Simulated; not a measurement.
**Elastic constants of Cu3Sn: input and output**

These are results of an electronic-structure code, DFT PBEsol, scalar-relativistic, plane waves, PAW, not measurements.

Launched with:
```bash
dft run input.yaml --threads 4 --pin off --max-ram 12288MiB --backend cpu --events-out ev --progress --plain --runs-dir out
```

Input (bare energies are in eV):
```yaml
crystal:
  lattice:
    - [4.250283434, 0.0, 0.0]
    - [0.0, 5.4350664722, 0.0]
    - [0.0, 0.0, 4.7900051216]
  atoms:
    - { symbol: Cu, position: [0.5, 0.0, 0.297098452] }
    - { symbol: Cu, position: [0.0, 0.5, 0.702901548] }
    - { symbol: Cu, position: [0.0, 0.2468066837, 0.1541286446] }
    - { symbol: Cu, position: [0.0, 0.7531933163, 0.1541286446] }
    - { symbol: Cu, position: [0.5, 0.7468066837, 0.8458713554] }
    - { symbol: Cu, position: [0.5, 0.2531933163, 0.8458713554] }
    - { symbol: Sn, position: [0.0, 0.0, 0.654994845] }
    - { symbol: Sn, position: [0.5, 0.5, 0.345005155] }
basis:
  ecutwfc: 420
kpoints:
  mp_grid: { grid: [8, 8, 8] }
hamiltonian:
  xc: pbesol
scf:
  occupations: { method: fermi_dirac, width: 0.15 }
output:
  forces: true
  stress: true
  eigenvalues: true
elastic:
  mode: relaxed_ion
  amplitude: 0.005
  stencil: two_point
```

From the output:
```
--- Elastic constants: 6 strain directions × 2 members + reference (group order 8) ---
  dense FFT box of the reference and of every strained cell: 30×40×36
  strains applied: 11, 22, 33, 23, 13, 12; error gains: componentwise 1.00 (the most a stress slope's error grows in a printed constant), spectral 1.00 (1 for all six strains in a standard setting)
  reference relaxed by the batch: 3 steps; max|allowed force component| 9.08e-4 eV/Å at the deck's positions, 3.64e-5 at the last accepted step, 3.64e-5 by the solve of record
  largest displacement 2.5e-4 Å; the constants are those of the deck's cell at these positions:
  atoms:
    - { symbol: Cu, position: [0.49999999999999994, -1.5584592232439794e-22, 0.2971511064220168] }
    - { symbol: Cu, position: [-6.72614498678114e-35, 0.5, 0.7028488935779832] }
    - { symbol: Cu, position: [7.434160248547577e-36, 0.24678671732893667, 0.15413955991543501] }
    - { symbol: Cu, position: [9.204198402963666e-36, 0.7532132826710634, 0.15413955991543501] }
    - { symbol: Cu, position: [0.49999999999999994, 0.7467867173289368, 0.8458604400845648] }
    - { symbol: Cu, position: [0.49999999999999994, 0.25321328267106336, 0.8458604400845648] }
    - { symbol: Sn, position: [-4.248091570598615e-36, -1.5584592232432264e-22, 0.6550220786127136] }
    - { symbol: Sn, position: [0.49999999999999994, 0.5, 0.3449779213872865] }
  C = ∂σ_k/∂η_j (tension-positive GPa; Voigt order 11 22 33 23 13 12):
       209.945     99.682    112.750      0.000     -0.000     -0.000
        99.687    192.657     92.622     -0.000      0.000      0.000
       112.752     92.641    153.945     -0.000     -0.000      0.000
         0.000      0.000     -0.000     34.849      0.000     -0.000
        -0.000     -0.000     -0.000      0.000     59.068     -0.000
        -0.000     -0.000     -0.000      0.000      0.000     63.222
  reference stress σ⁰ (GPa):     -0.004     -0.005      0.001      0.000     -0.000      0.000
  C* (energy form; C + prestress term) asymmetry max|C*_kj − C*_jk| = 2.591e-2 GPa — a small one proves nothing (zero by symmetry where the batch's group is 432, −43m or m−3m); a large one is finite-difference/SCF noise where every solve ...
  moduli (Voigt/Reuss/Hill, GPa): K = 129.63/126.43/128.03   G = 48.19/44.45/46.32   E = 124.01   ν = 0.339
  mechanically stable: yes (min eigenvalue of sym C = 34.85 GPa)
  strain η (Voigt 11):  stress-route row diagonal C_11 = 209.94 GPa, energy-path curvature d²(F+E_count+ΔE)/dδ²/Ω₀ = 209.93 GPa
         δ    σ_11 (GPa) F (eV) n_scf n_hpsi n_pw
    -5.000e-3      -1.0771      -51432.3689608      11  191770   2178   relax 4 steps, max|allowed force component| 3.27e-5 eV/Å
     5.000e-3       1.0223      -51432.3690486      11  192398   2190   relax 3 steps, max|allowed force component| 1.41e-5 eV/Å
  strain η (Voigt 22):  stress-route row diagonal C_22 = 192.66 GPa, energy-path curvature d²(F+E_count+ΔE)/dδ²/Ω₀ = 192.59 GPa
         δ    σ_22 (GPa) F (eV) n_scf n_hpsi n_pw
    -5.000e-3      -0.9927      -51432.3690975      12  199744   2176   relax 5 steps, max|allowed force component| 3.98e-6 eV/Å
     5.000e-3       0.9338      -51432.3692017      13  215909   2196   relax 3 steps, max|allowed force component| 3.06e-5 eV/Å
  strain η (Voigt 33):  stress-route row diagonal C_33 = 153.94 GPa, energy-path curvature d²(F+E_count+ΔE)/dδ²/Ω₀ = 153.93 GPa
         δ    σ_33 (GPa) F (eV) n_scf n_hpsi n_pw
    -5.000e-3      -0.7838      -51432.3694699      12  199333   2173   relax 5 steps, max|allowed force component| 4.08e-5 eV/Å
     5.000e-3       0.7556      -51432.3694996      12  199510   2192   relax 3 steps, max|allowed force component| 4.10e-5 eV/Å
  strain η (Voigt 23):  stress-route row diagonal C_44 = 34.85 GPa, energy-path curvature d²(F+E_count+ΔE)/dδ²/Ω₀ = 34.83 GPa
         δ    σ_23 (GPa) F (eV) n_scf n_hpsi n_pw
    -5.000e-3      -0.1742      -51432.3705140      12  270924   2186   relax 5 steps, max|allowed force component| 1.60e-5 eV/Å
     5.000e-3       0.1742      -51432.3705140      12  270914   2186   relax 4 steps, max|allowed force component| 3.04e-5 eV/Å
  strain η (Voigt 13):  stress-route row diagonal C_55 = 59.07 GPa, energy-path curvature d²(F+E_count+ΔE)/dδ²/Ω₀ = 59.04 GPa
         δ    σ_13 (GPa) F (eV) n_scf n_hpsi n_pw
    -5.000e-3      -0.2953      -51432.3703047      12  267510   2186   relax 4 steps, max|allowed force component| 1.70e-6 eV/Å
     5.000e-3       0.2953      -51432.3703047      12  267370   2186   relax 3 steps, max|allowed force component| 2.43e-5 eV/Å
  strain η (Voigt 12):  stress-route row diagonal C_66 = 63.22 GPa, energy-path curvature d²(F+E_count+ΔE)/dδ²/Ω₀ = 63.19 GPa
         δ    σ_12 (GPa) F (eV) n_scf n_hpsi n_pw
    -5.000e-3      -0.3161      -51432.3702730      11  258371   2185   relax 3 steps, max|allowed force component| 2.23e-5 eV/Å
     5.000e-3       0.3161      -51432.3702730      12  267678   2185   relax 4 steps, max|allowed force component| 6.57e-6 eV/Å
```

Time: 24 min on 4 threads of AMD EPYC 7R43 64-Core Processor (Zen 3) (shared host), peak memory 1.9 GiB.

In a metal, frequencies and elastic constants depend on the k mesh and the smearing, soft modes and shear constants most.